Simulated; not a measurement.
# MoW: the effect of functional

Crystal: MoW.

```xyz
2
Lattice="1.6103 -2.2781 0.0000 1.6103 2.2781 0.0000 0.0000 0.0000 4.5746" Properties=species:S:1:pos:R:3 pbc="T T T"
W     1.6103    0.0000    2.2873
Mo    0.0000    0.0000    0.0000
```

The cell comes from a database or a generator and needn't be the stable form of this composition.

The cell isn't the ideal one: volume scaled by 1.06.

Alike in all runs:

- Program: an electronic-structure code
- Task: single point
- Potentials or basis: built-in PAW
- k mesh: 10 × 10 × 6
- Occupations: fermi-dirac, width 0.05 eV
- Spin: no spin polarisation

**Question.** One run gave: pressure -15.8 GPa. Which functional did it use?
A. PBEsol
B. LDA
C. r2SCAN

**Answer.** C.

```tsv
functional	cutoff	pressure (GPa)
LDA	420 eV (not typed: the program's choice for these potentials)	-24.5
PBEsol	420 eV (not typed: the program's choice for these potentials)	-19.9
r2SCAN	500 eV (not typed: the program's choice for these potentials)	-15.8
```

Caveats: the PAW data sets come from PBE, with cores solved anew for the run's functional, which leaves a small shift of forces and pressure.

Wall-clock times with 2 atoms in the input: PBEsol single point, 2.6 s; LDA single point, 4.7 s; r2SCAN single point, 8.9 s. They ran on one thread of Intel Xeon at 2.3 GHz. The times give a sense of scale, and aren't a controlled comparison. The hosts were shared, so the times are rough. The program was a development build.
